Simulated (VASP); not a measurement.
Runs of VASP 6.6.1 on ZrS. The structure is cubic, space group Fm-3m (No. 225). The conventional cell has a = 5.250 Å, b = 5.250 Å, c = 5.250 Å, α = 90.00°, β = 90.00°, γ = 90.00°. Around Zr (site symmetry m-3m) lie 6 S at 2.62 Å. Around S (site symmetry m-3m) lie 6 Zr at 2.62 Å. 

```csv
task,level,potentials or basis,cell,k mesh,cutoff (eV),screening parameter,grid for exact exchange (PRECFOCK),mesh quality,pressure (GPa),relaxed volume (Å³/atom)
relaxation of cell and atoms,PW91,"VASP PAW PBE potentials, release 64 (Zr_sv, S)",relaxed,9 × 9 × 9,600,-,-,not flagged,0.0,(b)
relaxation of cell and atoms,LDA,"VASP PAW LDA potentials, release 64 (Zr_sv, S)",relaxed,9 × 9 × 9,600,-,-,not flagged,0.0,(a)
relaxation of cell and atoms,SCAN,"VASP PAW PBE potentials, release 64 (Zr_sv, S)",relaxed,9 × 9 × 9,600,-,-,not flagged,0.0,17.75
single point,"HSE(alpha, omega)","VASP PAW PBE potentials, release 64 (Zr_sv, S)",as given,5 × 5 × 5,520,0.6,Fast,coarse,-4.0,-
relaxation of cell and atoms,RPBE,"VASP PAW PBE potentials, release 64 (Zr_sv, S)",relaxed,9 × 9 × 9,600,-,-,not flagged,0.0,18.20
```

Alike in all rows: no spin polarisation; smearing fermi-dirac 0.05 eV.

Problem. Fill in the values left out.

Solution. (a) 16.94; (b) 17.92.

Caveats: some runs use coarse meshes; the PAW data sets were made with another functional, which shifts forces and pressure a little (some runs).

Wall times with 2 atoms in the input: RPBE cell relaxation, 57 s; PW91 cell relaxation, 66 s; LDA cell relaxation, 77 s; HSE(alpha single point, 3 min; SCAN cell relaxation, 3.2 min. They ran on one MPI rank of Intel Xeon 6975P-C (Granite Rapids). Launch command: `mpirun -np 1 vasp_std > vasp.out`. The times give a sense of scale, and aren't a controlled comparison. The hosts were shared with other jobs.
